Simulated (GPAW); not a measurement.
W:

```
W
1.0
    -1.58234    1.58234    1.58234
     1.58234   -1.58234    1.58234
     1.58234    1.58234   -1.58234
W
1
Direct
  0.00000 0.00000 0.00000
```

| Quantity | Value |
| --- | --- |
| Program | GPAW 26.7.0 |
| Task | relaxation of cell and atoms |
| Functional | PBEsol |
| Dispersion | D3(BJ)+ATM |
| Potentials or basis | PAW data sets generated in the run's folder for this functional |
| Cutoff | 600 eV |
| Basis | pw |
| k mesh | 12 × 12 × 12 |
| Occupations | fermi-dirac, width 0.05 eV |
| Spin | no spin polarisation |

At the start: pressure -9.3 GPa; volume 15.85 Å³/atom.

How do energy, volume and symmetry change on relaxing?

Over 3 steps the energy falls by 13.5 meV/atom and the volume is 15.39 Å³/atom (-2.9 %); space group Im-3m (No. 229, to 0.05 Å).

The path:
| step | energy change (eV) | largest force (eV/Å) | pressure (GPa) | volume (Å³) |
| --- | --- | --- | --- | --- |
| 1 | 0.0000 | 0.0000 | -9.31 | 15.85 |
| 2 | -0.0120 | 0.0000 | 3.27 | 15.23 |
| 3 | -0.0135 | 0.0000 | -0.08 | 15.39 |

Final structure:
```yaml
crystal:
  lattice:
    - [-1.56685, 1.56685, 1.56685]
    - [1.56685, -1.56685, 1.56685]
    - [1.56685, 1.56685, -1.56685]
  atoms:
    - { symbol: W, position: [0.00000, 0.00000, 0.00000] }
```

Caveat: the real-space grid changes only in steps as the cell moves; pairwise dispersion overbinds metals, which lowers pressure and volume.

Time and hardware: a run of the GPAW calculation behind this took 27 s (wall time) on one thread of Arm Neoverse V2. The host was shared with other jobs, which can slow a run.
